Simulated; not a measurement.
An input and the part of its output that reports the observables at the nuclei.

The cell is a Materials Project structure (computed, not necessarily an observed phase), atoms as given.

```yaml
crystal:
  lattice:
    - [8.501974, -2.861603, 0.0]
    - [8.501974, 2.861603, 0.0]
    - [-1.31828, 0.0, 5.053086]
  atoms:
    - { symbol: Si, position: [0.818496, 0.497392, 0.474351] }
    - { symbol: Si, position: [0.19004, 0.496452, 0.627621] }
    - { symbol: Si, position: [0.496452, 0.19004, 0.127621] }
    - { symbol: Si, position: [0.497392, 0.818496, 0.974351] }
    - { symbol: H, position: [0.057563, 0.115507, 0.272183] }
    - { symbol: H, position: [0.980941, 0.865749, 0.823629] }
    - { symbol: H, position: [0.865749, 0.980941, 0.323629] }
    - { symbol: H, position: [0.115507, 0.057563, 0.772183] }
    - { symbol: O, position: [0.020978, 0.47545, 0.527502] }
    - { symbol: O, position: [0.47545, 0.020978, 0.027502] }
    - { symbol: O, position: [0.663087, 0.625735, 0.727214] }
    - { symbol: O, position: [0.328941, 0.39572, 0.918182] }
    - { symbol: O, position: [0.39572, 0.328941, 0.418182] }
    - { symbol: O, position: [0.625735, 0.663087, 0.227214] }
    - { symbol: O, position: [0.962651, 0.218411, 0.429178] }
    - { symbol: O, position: [0.023702, 0.782886, 0.643414] }
    - { symbol: O, position: [0.782886, 0.023702, 0.143414] }
    - { symbol: O, position: [0.218411, 0.962651, 0.929178] }
kpoints:
  mp_grid: { grid: [5, 5, 5] }
scf:
  occupations: { method: fermi_dirac, width: 0.02 }
hamiltonian:
  xc: pbe
  pseudopotentials: { kind: paw }
output:
  forces: true
  stress: true
  populations: true
  efg:
    quadrupole_moments_barn: { H: 0.00285783, O: -0.02558 }
    contact_densities: true
```

```sh
dft run input.yaml --threads 1 --pin off --max-ram 2560MiB --backend cpu --events-out ev --progress --plain --runs-dir out
```

Of the output, the block on the nuclei alone is shown; the set-up, the SCF iterations, energies, forces and stress are cut. One atom of each set with nearly equal values is shown.

```
--- PAW observables at the nuclei: V_zz in 10²¹ V/m², potentials from the cell's mean, atoms counted from 1 ---
  atom   1  Si V_zz =    -1.147582   η = 0.1135   by run symmetry: allowed
            electrostatic potential = -1351.733430 V   contact ρ = 12801.116775 e/Å³
  atom   2  Si V_zz =    -1.344175   η = 0.0985   by run symmetry: allowed
            electrostatic potential = -1351.921829 V   contact ρ = 12801.362853 e/Å³
  atom   5  H  V_zz =    +3.603417   η = 0.0675   by run symmetry: allowed   C_q = +0.2490 MHz
            electrostatic potential = -33.990741 V   contact ρ = 2.847084 e/Å³
  atom   6  H  V_zz =    +3.656584   η = 0.0875   by run symmetry: allowed   C_q = +0.2527 MHz
            electrostatic potential = -34.173472 V   contact ρ = 2.845576 e/Å³
  atom   9  O  V_zz =   +10.309257   η = 0.0749   by run symmetry: allowed   C_q = -6.3765 MHz
            electrostatic potential = -616.211930 V   contact ρ = 2153.046360 e/Å³
  atom  11  O  V_zz =   +10.274565   η = 0.0037   by run symmetry: allowed   C_q = -6.3550 MHz
            electrostatic potential = -616.153880 V   contact ρ = 2152.965860 e/Å³
  atom  12  O  V_zz =    +9.836875   η = 0.1149   by run symmetry: allowed   C_q = -6.0843 MHz
            electrostatic potential = -616.318165 V   contact ρ = 2153.341593 e/Å³
  atom  15  O  V_zz =   +11.769384   η = 0.7553   by run symmetry: allowed   C_q = -7.2796 MHz
            electrostatic potential = -616.125109 V   contact ρ = 2154.695073 e/Å³
  atom  16  O  V_zz =   +11.960803   η = 0.7702   by run symmetry: allowed   C_q = -7.3980 MHz
            electrostatic potential = -616.347405 V   contact ρ = 2154.643328 e/Å³
```

The run took 73 s of wall time (69 s of CPU time) and 0.68 GiB at its peak, on 1 thread of Arm Neoverse V2 (aarch64; 8 cores open to the job, memory cap 2.5 GiB, no GPU), a shared host with a load of 1.7 a core.

The largest force is 0.3 eV/Å, so the atoms aren't at the calculated equilibrium and relaxing them would move these values.
